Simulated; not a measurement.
ZrGeSe:

```
Zr Se Ge
1.0
     3.69000    0.00000    0.00000
     0.00000    3.69000    0.00000
     0.00000    0.00000    8.24000
Zr Se Ge
2 2 2
Direct
  0.50000 0.00000 0.73200
  0.00000 0.50000 0.26800
  0.50000 0.00000 0.38200
  0.00000 0.50000 0.61800
  0.50000 0.50000 0.00000
  0.00000 0.00000 0.00000
```

| Item | Value |
| --- | --- |
| Program | unnamed code |
| Task | relaxation of cell and atoms |
| Functional | r2SCAN |
| Potentials or basis | built-in PAW |
| Cutoff | 500 eV (not typed: the program's choice for these potentials) |
| k mesh | 7 × 7 × 4 |
| Occupations | fermi-dirac, width 0.05 eV |
| Spin | no spin polarisation |
| Hubbard terms | Zr d U = 6 eV |

At the start: volume 18.70 Å³/atom.

How do energy, volume and symmetry change on relaxing?

It ends after 8 steps and the volume is 20.42 Å³/atom (+9.2 %); space group P4/nmm (No. 129, to 0.05 Å).

The path:
```
step  energy change (eV)  largest force (eV/Å)  volume (Å³)
   1              0.0000                0.9744       112.20
   2             -0.1880                0.9352       129.44
   3             -0.3116                0.4580       125.90
   4             -0.3520                0.0536       122.93
   5             -0.3533                0.0366       122.56
   6             -0.3535                0.0125       122.53
   7             -0.3536                0.0023       122.52
   8             -0.3575                0.0022       122.52
```

Final structure:
```
Zr Se Ge
1.0
     3.79928    0.00000    0.00000
     0.00000    3.79928    0.00000
     0.00000    0.00000    8.48783
Zr Se Ge
2 2 2
Cartesian
  1.8996 0.0000 6.3063
  0.0000 1.8996 2.1815
  1.8996 0.0000 3.1971
  0.0000 1.8996 5.2907
  1.8996 1.8996 0.0000
  0.0000 0.0000 0.0000
```

Caveat: the plane-wave basis is chosen anew once the cell has moved, so the energies of steps on either side of that aren't comparable; the PAW data sets come from PBE, with cores solved anew for the run's functional, which leaves a small shift of forces and pressure.

Cost: the r2SCAN+U cell relaxation behind this (6 atoms in its input) needed 2.7 min (wall time) on 2 threads of Arm Neoverse V1, with a peak memory of 0.94 GiB. Command: `dft run input.yaml --threads 2 --pin off --max-ram 5632MiB --backend cpu --events-out ev --progress --plain --runs-dir out`. The host was shared, and the program was a development build.
